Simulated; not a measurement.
Which way does K2S + Na2Se ⇌ K2Se + Na2S run?

Plane-wave DFT with scalar-relativistic PAW potentials, cutoff 420 eV, Γ-centred meshes chosen by cell and gap, Gaussian smearing with energies taken to zero width. Every cell was relaxed (cell and atoms) in a run of its own, within the symmetry of its start. Functional: PBE+D3(BJ).

Total energies hold large constants for each element; a whole number of eV per atom of each element is taken off below, which cancels in a balanced reaction.

| compound | lowest structure computed | structures tried | V (Å³/atom) | gap on mesh (eV) | E (eV per formula unit, common shift removed) |
| --- | --- | --- | --- | --- | --- |
| K2S | Fm-3m | 1 | 32.87 | 2.46 | -3.5043 |
| Na2Se | Fm-3m | 1 | 25.15 | 2.19 | -4.8491 |
| K2Se | Fm-3m | 1 | 36.59 | 2.22 | -3.6126 |
| Na2S | Fm-3m | 1 | 22.24 | 2.65 | -4.8609 |

Question: Work out the reaction energy at 0 K.

Answer: ΔE = E(K2Se) + E(Na2S) − E(K2S) − E(Na2Se) = -0.120 eV, or -12 kJ per mole of reaction (-20 meV/atom). The right side is lower: K takes Se and Na takes S. The smaller cation ends with the smaller anion, the pairing that gives the greater sum of ionic lattice energies, which go as 1/(r₊ + r₋). All four are computed as solids; where they are solids at ordinary conditions entropy changes little. A lower structure that wasn't tried would shift the value, and mixed crystals may lie lower than either side.

Timing: 4 timed runs behind this (PBE+D3(BJ) cell relaxation; inputs of 3 atoms) took 4.6 to 16 s of wall time each, on one thread of Arm Neoverse V1 (where recorded). Launch command of the longest: `dft run input.yaml --threads 1 --pin off --max-ram 2560MiB --backend cpu --events-out ev --progress --plain --runs-dir out`. Some hosts were shared, so the times are rough. The program was a development build.
